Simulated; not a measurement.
Run on VS2 (P-3m1) — free moments from the typed start

These are results of DFT, PBE, PAW with the program's default frozen-core files, scalar-relativistic, not measurements.

Command: `dft run input.yaml --threads 2 --pin off --max-ram 6144MiB --backend cpu --events-out ev --progress --plain --runs-dir out`

```yaml
crystal:
  lattice:
    - [3.2696652275, 0.0, 0.0]
    - [-1.6348326138, 2.8316131489, 0.0]
    - [0.0, 0.0, 5.93307177]
  atoms:
    - { symbol: V, position: [0.0, 0.0, 0.0], spin: -2.0 }
    - { symbol: S, position: [0.6666666667, 0.3333333333, 0.76062333] }
    - { symbol: S, position: [0.3333333333, 0.6666666667, 0.23937667] }
magnetization:
  spin_polarized: true
kpoints:
  mp_grid: { grid: [9, 9, 4] }
scf:
  occupations: { method: fermi_dirac, width: 0.05 }
  lower_state_search: "off"
hamiltonian:
  xc: pbe
  pseudopotentials: { kind: paw }
output:
  forces: true
  stress: true
  eigenvalues: true
  write_density: true
  write_potential: true
  elf: true
  volumetric_format: npy
```

Log:

```
Engine: dft
Pseudopotentials: kind: paw
Pseudopotential: V, paw, valence charge 13, recommended cutoff 420 eV (normal), V.paw
Pseudopotential: S, paw, valence charge 6, recommended cutoff 420 eV (normal), S.paw
Functional definition: PBE
  parameter kappa = 0.804
  parameter beta = 0.06672455060314922
  exchange = pbe_x(kappa = kappa, mu = beta*pi^2/3)
  correlation = pbe_c(beta = beta)
Crystal: 3 atoms, lattice volume = 54.931 Å³
Basis set: ecut = 420 eV, 1087 PW (Γ), exchange–correlation on 48×48×80 points (8 copies of the dense FFT grid, shifted against one another)
Bands: 18, of which v1, the nominal top of the filled ones, is band 13 counted from 1 (12 counted from 0)
Symmetry: 12 space group operations
Space group: P-3m1 (ITA 164), of the structure as read, at distance tolerance 3.8e-5 Å
Magnetic group: BNS 164.85 (UNI 1315), of the structure as read, at distance tolerance 3.8e-5 Å
k-points: 43 of 324
Non-local potential: V, projectors of the file, l = 0: 3, l = 1: 2, l = 2: 3, l = 3: 1
Non-local potential: S, projectors of the file, l = 0: 2, l = 1: 2, l = 2: 2
PAW form: soft (Blöchl's): semilocal exchange-correlation on the pseudo side does not see the compensation charge
PAW one-centre angular grid: V, 590 points (default); XC on 64 Gauss nodes
PAW one-centre angular grid: S, 110 points (default); XC on 64 Gauss nodes
Initial density: superposition of atomic densities (chi_scale 0.1, normalization cell, long waves kept (reshape's long-wave potential 0.05 eV rms))
Starting moments: Σ|m| = 2 μB on 1 of 3 sites
Initial wavefunctions: pseudopotential atomic-orbital guess
Functional: x = pbe(κ = 0.804, μ = 0.2195149727645171), c = pbe(β = 0.06672455060314922)
SCF iter   1: F=—  HF=-4719.554585 eV  |F-HF|=—  |Δ(HF+E_count)|=         —  Δρ=4.52e-2 (↑4.52e-2 ↓3.57e-2)  dr2=3.65e0  dr2_m=6.09e-1  M=-1.054 μB ∫|m|=1.524 μB  β_m=0.30  ethr=3.10e-3  ⟨swp⟩=5.7  Hψ=7797  notcnv=0
preconditioner: auto → Kerker (q_TF=auto, 2.393 Å⁻¹)  [metal: Δε(μ)=0.078 eV  Ē_g=8.139 eV  σ=0.050 eV  W_gap=0.36  n_scr=10 (ndim 8)  ℏωp=20.7 eV  f_vac=0.002  D(μ)=1.09/eV (n_scr^D=2)]
spin=Collinear: Kerker preconditioning applied to the charge; magnetization (m = ρ↑ − ρ↓) channel mixes plain (no charge-response kernel on spin).
SCF iter   2: F=—  HF=-4719.378070 eV  |F-HF|=—  |Δ(HF+E_count)|=   1.77e-1  Δρ=3.69e-2 (↑2.98e-2 ↓3.69e-2)  dr2=1.65e0  dr2_m=4.31e-1  M=-0.989 μB ∫|m|=1.405 μB  β_m=0.30  ethr=3.10e-3  ⟨swp⟩=2.0  Hψ=2607  notcnv=0  defer=28
SCF iter   3: F=—  HF=-4719.144684 eV  |F-HF|=—  |Δ(HF+E_count)|=   2.33e-1  Δρ=2.49e-2 (↑2.49e-2 ↓1.95e-2)  dr2=7.28e-1  dr2_m=2.17e-1  M=-0.967 μB ∫|m|=1.396 μB  β_m=0.30  ethr=3.10e-3  ⟨swp⟩=2.0  Hψ=2489  notcnv=0  defer=28
SCF iter   4: F=—  HF=-4719.050086 eV  |F-HF|=—  |Δ(HF+E_count)|=   9.46e-2  Δρ=1.84e-2 (↑1.84e-2 ↓1.76e-2)  dr2=7.59e-2  dr2_m=1.51e-1  M=-0.907 μB ∫|m|=1.322 μB  β_m=0.30  ethr=2.91e-3  ⟨swp⟩=2.1  Hψ=2508  notcnv=0  defer=29
SCF iter   5: F=—  HF=-4719.063809 eV  |F-HF|=—  |Δ(HF+E_count)|=   1.37e-2  Δρ=1.56e-2 (↑1.30e-2 ↓1.56e-2)  dr2=1.12e-2  dr2_m=1.01e-1  M=-0.879 μB ∫|m|=1.269 μB  β_m=0.30  ethr=3.04e-4  ⟨swp⟩=3.0  Hψ=3178  notcnv=0  defer=27
SCF iter   6: F=—  HF=-4719.076674 eV  |F-HF|=—  |Δ(HF+E_count)|=   1.29e-2  Δρ=1.13e-2 (↑1.11e-2 ↓1.13e-2)  dr2=3.96e-3  dr2_m=6.22e-2  M=-0.859 μB ∫|m|=1.235 μB  β_m=0.30  ethr=4.49e-5  ⟨swp⟩=2.5  Hψ=2577  notcnv=0  defer=27
SCF iter   7: F=—  HF=-4719.087902 eV  |F-HF|=—  |Δ(HF+E_count)|=   1.12e-2  Δρ=9.24e-3 (↑9.24e-3 ↓8.65e-3)  dr2=7.05e-4  dr2_m=4.01e-2  M=-0.839 μB ∫|m|=1.202 μB  β_m=0.30  ethr=1.58e-5  ⟨swp⟩=2.1  Hψ=2836  notcnv=0  defer=25
SCF iter   8: F=—  HF=-4719.093282 eV  |F-HF|=—  |Δ(HF+E_count)|=   5.38e-3  Δρ=7.49e-3 (↑7.19e-3 ↓7.49e-3)  dr2=3.28e-4  dr2_m=2.70e-2  M=-0.823 μB ∫|m|=1.171 μB  β_m=0.30  ethr=2.82e-6  ⟨swp⟩=2.2  Hψ=2350  notcnv=0  defer=23
SCF iter   9: F=—  HF=-4719.096868 eV  |F-HF|=—  |Δ(HF+E_count)|=   3.59e-3  Δρ=6.18e-3 (↑6.18e-3 ↓5.59e-3)  dr2=3.08e-4  dr2_m=1.74e-2  M=-0.813 μB ∫|m|=1.147 μB  β_m=0.30  ethr=1.31e-6  ⟨swp⟩=2.3  Hψ=2682  notcnv=0  defer=23
Mixer restart at iter 9: flushing history
spin-set hold released at iteration 9 (site moments contracting): the magnetisation degrees of freedom join the quasi-Newton model from the next iteration; the mixer history was flushed
SCF iter  10: F=—  HF=-4719.099103 eV  |F-HF|=—  |Δ(HF+E_count)|=   2.24e-3  Δρ=5.14e-3 (↑4.77e-3 ↓5.14e-3)  dr2=1.36e-4  dr2_m=1.23e-2  M=-0.801 μB ∫|m|=1.123 μB  β_m=0.52  ethr=1.23e-6  ⟨swp⟩=1.6  Hψ=2059  notcnv=0  defer=22
SCF iter  11: F=—  HF=-4719.106070 eV  |F-HF|=—  |Δ(HF+E_count)|=   6.97e-3  Δρ=4.05e-3 (↑4.05e-3 ↓1.33e-3)  dr2=2.22e-2  dr2_m=1.00e-3  M=-0.769 μB ∫|m|=1.045 μB  β_m=0.47  ethr=5.43e-7  ⟨swp⟩=2.5  Hψ=3268  notcnv=0  defer=22
SCF iter  12: F=—  HF=-4719.104777 eV  |F-HF|=—  |Δ(HF+E_count)|=   1.29e-3  Δρ=6.86e-4 (↑6.63e-4 ↓6.86e-4)  dr2=2.53e-5  dr2_m=2.13e-4  M=-0.740 μB ∫|m|=0.992 μB  β_m=0.74  ethr=5.43e-7  ⟨swp⟩=2.7  Hψ=3278  notcnv=0  defer=19
SCF iter  13: F=—  HF=-4719.105194 eV  |F-HF|=—  |Δ(HF+E_count)|=   4.17e-4  Δρ=4.18e-4 (↑4.18e-4 ↓4.07e-4)  dr2=6.51e-6  dr2_m=8.24e-5  M=-0.729 μB ∫|m|=0.965 μB  β_m=0.87  ethr=1.01e-7  ⟨swp⟩=2.0  Hψ=2671  notcnv=0  defer=19
SCF iter  14: F=—  HF=-4719.105407 eV  |F-HF|=—  |Δ(HF+E_count)|=   2.13e-4  Δρ=8.95e-5 (↑8.68e-5 ↓8.95e-5)  dr2=3.70e-7  dr2_m=3.84e-6  M=-0.713 μB ∫|m|=0.928 μB  β_m=0.93  ethr=2.60e-8  ⟨swp⟩=3.0  Hψ=3252  notcnv=0  defer=18
SCF iter  15: F=—  HF=-4719.105414 eV  |F-HF|=—  |Δ(HF+E_count)|=   7.33e-6  Δρ=1.85e-5 (↑1.05e-5 ↓1.85e-5)  dr2=2.57e-7  dr2_m=6.84e-8  M=-0.708 μB ∫|m|=0.920 μB  β_m=0.97  ethr=1.48e-9  ⟨swp⟩=3.1  Hψ=3272  notcnv=0  defer=15
iter 16 did not close the SCF: its close was put off for a magnetic moment that had not settled (scf_convergence_deferred on its scf_iter line)
SCF iter  16: F=-4719.105414 eV  HF=-4719.105414 eV  |F-HF|=2.54e-9  |Δ(HF+E_count)|=   1.93e-7  Δρ=5.56e-6 (↑4.65e-6 ↓5.56e-6)  dr2=1.57e-8  dr2_m=1.15e-8  M=-0.708 μB ∫|m|=0.920 μB  β_m=0.98  ethr=4.00e-10  ⟨swp⟩=7.3  Hψ=9620  notcnv=0
SCF iter  17: F=-4719.105414 eV  HF=-4719.105414 eV  |F-HF|=4.49e-9  |Δ(HF+E_count)|=   1.94e-8  Δρ=1.80e-6 (↑8.68e-7 ↓1.80e-6)  dr2=7.85e-9  dr2_m=3.53e-10  M=-0.708 μB ∫|m|=0.920 μB  ethr=6.28e-11  ⟨swp⟩=5.2  Hψ=8109  notcnv=0
SCF 1 converged in 17 iterations: F = -4719.105414 eV  dr2 = 7.85e-9
  greatest PAW one-centre occupation: 1.000 electrons in one spin orbital (limit 2), on the V atom at site 0 (counted from 0), in its partial waves of l = 0
SCF converged after 17 iterations
Magnetization: -0.7083 μB (12.1459 up, 12.8541 down)
Absolute magnetization: 0.9202 μB (∫|ρ↑−ρ↓|, with the PAW one-centre terms)
Spin contamination: 0.0304 ħ² per cell (⟨S²⟩ above its minimum at these occupations)
Per-site moments (μB) at R_I (Å): [(-0.6517042652719899, 0.9744651339021521), (0.03444332569702998, 0.9744651339021521), (0.03444332569703008, 0.9744651339021525)]
Free energy (F): -4719.105414 eV
Harris-Foulkes:  -4719.105414 eV  (|F-HF|=4.49e-9)
Internal energy: -4719.093645 eV  (E = F + TS)
E sigma→0 (E₀):  -4719.099530 eV
Entropy (-TS):   -0.011769 eV (-3.923 meV/atom)
Fermi energy:    8.302538 eV
--- Per-component energies (eV) ---
  E_band       = -245.751256
  E_kinetic    = 548.348403
  E_local      = -2092.106726  (includes V_loc(G=0)·N_el)
  E_nonlocal   = 10.064084
  E_hartree    = 916.858004
  E_xc         = -324.444516
  E_vxc        = -339.944016  (∫ρ·V_xc dr)
  E_paw        = -2312.235952  (= ΣΔE_a)
  E_vpaw       = -205.824803  (= ΣTr[D̂ρ^β])
  E_aug_tail   = 0.000270  (compensation charges beyond the density's cutoff)
  E_ewald      = -1465.577212
  E_smearing   = -0.011769  (= −TS)
  E_closure    = 0.000000  (closes the sum)
  Σ components = -4719.105414   (vs F -4719.105414, Δ=0.00e0)
--- Forces (eV/Å), atoms counted from 1 ---
  atom   1  V      0.00000000    -0.00000000     0.00000000
  atom   2  S     -0.00000000     0.00000000    -0.15904964
  atom   3  S      0.00000000    -0.00000000     0.15904964
  max |Σ_I F_I| component: 6.58e-31 eV/Å
--- Stress (GPa, compression-positive) ---
       -2.227965      -0.000000      -0.000000
       -0.000000      -2.227965       0.000000
        0.000000       0.000000       2.305373
  P = ⅓ Tr σ = -0.7169 GPa (-7.169 kbar)
--- Band table (eV; the first three rows and the last of 86) ---
  k-point 0 ↑: bands = ["-56.2138", "-30.0704", "-30.0704", "-29.9287", "-6.1040", "-4.5097", "2.5205", "5.3082", "5.3082", "7.6126", "8.4095", "8.4095", "8.4463", "8.4463", "8.7482", "11.5250", "11.5250", "14.8083"]
  k-point 1 ↑: bands = ["-56.2138", "-30.0704", "-30.0704", "-29.9288", "-6.0035", "-4.6891", "2.9965", "5.3177", "5.3177", "6.5744", "8.3600", "8.3600", "8.4434", "8.4434", "9.1914", "11.6078", "11.6078", "14.8542"]
  k-point 2 ↑: bands = ["-56.2138", "-30.0704", "-30.0704", "-29.9288", "-5.8723", "-4.8950", "3.7231", "5.3275", "5.3275", "5.5309", "8.3137", "8.3137", "8.4387", "8.4387", "9.3978", "11.6905", "11.6905", "14.9913"]
  k-point 42 ↓: bands = ["-56.9318", "-30.8405", "-30.8405", "-30.6810", "-3.8690", "-3.8690", "3.3635", "3.3635", "3.7292", "4.8526", "5.5113", "5.5113", "8.5117", "8.7305", "8.7305", "11.1098", "11.1098", "15.6435"]
```

Site moments (μB): V1 -0.65, S2 0.03, S3 0.03. Cell moment -0.71 μB.

The magnetic group in the log treats spin as a scalar label, without spin–orbit coupling.

The runs typed with the search for lower states off end where their start leads. None of this fixes the real material's magnetic order: only patterns that fit the cell were computed, at zero temperature, with a functional that can overstate moments.

It took 4.7 s on 2 threads of Intel(R) Xeon(R) Platinum 8259CL CPU @ 2.50GHz (Skylake/Cascade Lake), on a shared host, peak memory 0.43 GiB.
